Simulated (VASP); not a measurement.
# BaTiO₃: local potentials

BaTiO₃, Pm-3m (no. 221), 5 atoms in the cell. PBE, local potentials; PAW potentials Ba_sv, Ti_sv, O (PBE set).

## Input

INCAR.step1:
```
PREC = Accurate
ENCUT = 750
EDIFF = 1E-6
ISMEAR = 0
SIGMA = 0.02
LASPH = True
LREAL = False
ALGO = Normal
NELM = 120
LWAVE = True
LCHARG = False
NBANDS = 28
KPAR = 4
GGA = PE
LMAXMIX = 4
LVHAR = True
```

INCAR.step2, as INCAR.step1 but for:
```
- LWAVE = True
- LVHAR = True
+ ISTART = 1
+ LWAVE = False
+ LVTOT = True
```

KPOINTS:
```
Automatic mesh
0
Gamma
  10 10 10
  0 0 0
```

POSCAR:
```
BaTiO3
1.0
    4.0060000000      0.0000000000      0.0000000000
    0.0000000000      4.0060000000      0.0000000000
    0.0000000000      0.0000000000      4.0060000000
Ba Ti O
1 1 3
Direct
    0.5000000000      0.5000000000      0.5000000000
    0.0000000000      0.0000000000      0.0000000000
    0.0000000000      0.0000000000      0.5000000000
    0.0000000000      0.5000000000      0.0000000000
    0.5000000000      0.0000000000      0.0000000000
```

Commands (each step's output is kept before the next begins):
```
cat potpaw_PBE.64/Ba_sv/POTCAR potpaw_PBE.64/Ti_sv/POTCAR potpaw_PBE.64/O/POTCAR > POTCAR
cp INCAR.step1 INCAR
mpirun -np 4 vasp_std > vasp.out
mv LOCPOT LOCPOT.hartree
cp INCAR.step2 INCAR
mpirun -np 4 vasp_std > vasp.out
mv LOCPOT LOCPOT.total
```

## Result

- Top filled level over the potential at the emptiest point (eV): -3.19
- Mean exchange-correlation potential (eV): -11.25
- Exchange-correlation potential at the emptiest point (eV): -5.87

Limits: the top filled level is the valence top on the mesh where the run has a gap and the Fermi level where it has none, and both move with the k mesh.

VASP 6.6.1 took 60 s on 4 cores (Intel Xeon Platinum 8259CL @ 2.50GHz (Skylake/Cascade Lake)), a shared host.
